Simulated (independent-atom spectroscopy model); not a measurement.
# Photoelectron survey of Y₂Pd₂Pb

Material: Y₂Pd₂Pb, density 9.043 g/cm³ (from a cell in the Crystallography Open Database). Simulated survey. Each area is atoms × Dirac-Hartree-Slater cross section × dipole angular factor (unpolarised light) × TPP-2M mean free path, with flat transmission and tabulated elemental binding energies, so there are no chemical shifts. The TPP-2M gap parameter is set to 0, which shortens the paths if the solid is an insulator. At this photon energy non-dipole terms are ignored and TPP-2M is extrapolated. Listed are full shells bound by more than 14 eV, with kinetic energy above 150 eV and area above 1 % of the strongest (a doublet is listed only if both partners pass the cuts on binding and kinetic energy, and then whole if its stronger partner passes 1 %); Auger lines and the 2s levels of N, O and F are left out, and shallow levels are bands in real solids.

Input settings:

```yaml
task: "xps"
elements: ["Y", "Pd", "Pb"]
counts: [2, 2, 1]
density: 9.043   # g/cm^3
photon_energy: 5414.7   # eV
source_analyser_angle: 54.7   # deg
valence_electrons: 30
tpp_gap_parameter: 0.0   # eV
```

Conditions: photon energy 5414.7 eV, 54.7° between source and analyser.

```
binding energy (eV)  assignment  relative intensity
               18.1    Pb 5d5/2                 2.9
               20.7    Pb 5d3/2                 2.2
               23.1     Y 4p3/2                 1.7
               24.4     Y 4p1/2                0.95
               43.8        Y 4s                 1.8
               50.9    Pd 4p3/2                 4.5
               55.7    Pd 4p1/2                 2.5
               83.3    Pb 5p3/2                 4.3
               87.1       Pd 4s                 3.5
              106.4    Pb 5p1/2                 2.4
              136.9    Pb 4f7/2                 4.8
              141.7    Pb 4f5/2                 3.9
              147.0       Pb 5s                 2.1
              155.8     Y 3d5/2                 2.5
              157.7     Y 3d3/2                 1.8
              298.8     Y 3p3/2                13.2
              310.6     Y 3p1/2                 7.2
              335.2    Pd 3d5/2                 8.4
              340.5    Pd 3d3/2                 6.0
              392.0        Y 3s                11.0
              412.2    Pb 4d5/2                22.7
              434.3    Pb 4d3/2                16.9
              532.3    Pd 3p3/2                26.3
              559.9    Pd 3p1/2                14.5
              643.5    Pb 4p3/2                21.1
              671.6       Pd 3s                16.9
              761.9    Pb 4p1/2                10.7
              891.8       Pb 4s                 8.4
             2080.0     Y 2p3/2                68.3
             2156.0     Y 2p1/2                36.9
             2373.0        Y 2s                41.1
             2484.0    Pb 3d5/2                81.2
             2586.0    Pb 3d3/2                58.5
             3066.0    Pb 3p3/2                48.9
             3173.0    Pd 2p3/2               100.0
             3330.0    Pd 2p1/2                52.6
             3554.0    Pb 3p1/2                19.3
             3604.0       Pd 2s                38.2
             3851.0       Pb 3s                11.5
```
